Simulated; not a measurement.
## A run on Ni3Sn that went wrong

Intended: Ni3Sn, PBE, plane waves and PAW. The input:

```yaml
crystal:
  lattice:
    - [0.0, 2.99, 2.99]
    - [2.99, 0.0, 2.99]
    - [2.99, 2.99, 0.0]
  atoms:
    - { symbol: Ni, position: [0.5, 0.5, 0.5] }
    - { symbol: Ni, position: [0.25, 0.25, 0.25] }
    - { symbol: Ni, position: [0.75, 0.75, 0.75] }
    - { symbol: Sn, position: [0.0, 0.0, 0.0] }
basis:
  ecutwfc: 420
kpoints:
  mp_grid: { grid: [12, 12, 12] }
hamiltonian:
  xc: pbe
scf:
  occupations: { method: fixed }
output:
  forces: true
  stress: true
  eigenvalues: true
```

Command:

```bash
dft run input.yaml --threads 1 --pin off --max-ram 2560MiB --backend cpu --events-out ev --progress --plain --runs-dir out
```

The program printed (HF is the Harris–Foulkes energy, dr2 the density residual in eV):

```text
Pseudopotential: Ni, paw, valence charge 18, recommended cutoff 420 eV (normal)
Pseudopotential: Sn, paw, valence charge 14, recommended cutoff 420 eV (normal)
Crystal: 4 atoms, lattice volume = 53.462 Å³
Basis set: ecut = 420 eV, 1037 PW (Γ), exchange–correlation on 60×60×60 points (8 copies of the dense FFT grid, shifted against one another)
Bands: 41, of which v1, the nominal top of the filled ones, is band 34 counted from 1 (33 counted from 0)
Symmetry: 48 space group operations
Space group: Fm-3m (ITA 225), of the structure as read, at distance tolerance 3.8e-5 Å
k-points: 72 of 1728
Initial density: superposition of atomic densities, corrected by the library's trained network
SCF iter   1: HF=-23543.142577 eV  Δρ=2.09e-2  dr2=1.83e-1
SCF iter   2: HF=-23543.870321 eV  Δρ=1.94e-1  dr2=1.73e1  recentre
SCF iter   3: HF=-23543.136513 eV  Δρ=1.88e-2  dr2=1.50e-1
SCF iter   4: HF=-23543.130124 eV  Δρ=4.79e-3  dr2=4.41e-3
   ...
SCF iter  10: HF=-23543.129318 eV  Δρ=1.92e-5  dr2=1.26e-7
SCF iter  11: HF=-23543.129318 eV  Δρ=2.59e-5  dr2=2.58e-7
SCF iter  12: F=-23543.129318 eV  HF=-23543.129318 eV  Δρ=4.04e-6  dr2=5.93e-9
WARN: a fill by count may have filled part of one level: at k-index 71 the highest filled band, 16.344650 eV, and the lowest empty band, 16.344650 eV, stand 1.066e-14 eV apart, within the solve's uncertainty, 3.162e-4 eV. If they are one level, whatever splits it, however little, can move the result …
SCF 1 converged in 12 iterations: F = -23543.129318 eV  dr2 = 5.93e-9
SCF converged after 12 iterations
Free energy (F): -23543.129318 eV
E sigma→0 (E₀):  -23543.129318 eV
Fermi energy:    20.032497 eV
--- Forces (eV/Å), atoms counted from 1 ---
  atom   1  Ni     0.00000000     0.00000000    -0.00000000
  atom   2  Ni    -0.00000000    -0.00000000    -0.00000000
  atom   3  Ni     0.00000000    -0.00000000     0.00000000
  atom   4  Sn    -0.00000000     0.00000000     0.00000000
--- Stress (GPa, compression-positive) ---
        0.188042       0.000000      -0.000000
       -0.000000       0.188042      -0.000000
        0.000000       0.000000       0.188042
  P = ⅓ Tr σ = 0.1880 GPa (1.880 kbar)
```

Question: Which fault does the input hold?
A. Fixed occupations on a metal
B. Starting moments without spin polarisation
C. A functional's name that the program doesn't know
D. An unconverged density accepted at the iteration limit
E. Too few SCF iterations allowed

Answer: A. Bands cross the Fermi level, so no fixed count of filled bands holds at every k-point. The cure is a smearing.

Fix:

```diff
 scf:
-  occupations: { method: fixed }
+  occupations: { method: gaussian, width: 0.1 }
```

The mended run converges, with a pressure of -3.26 GPa, no gap. The faulty run's energy lay 181 meV per atom higher. The faulty run also carried warnings: band overlap at count; metallic iterate.

Time of the mended run: 11 s on 1 thread of Arm Neoverse V1, on a shared host, peak memory 0.41 GiB.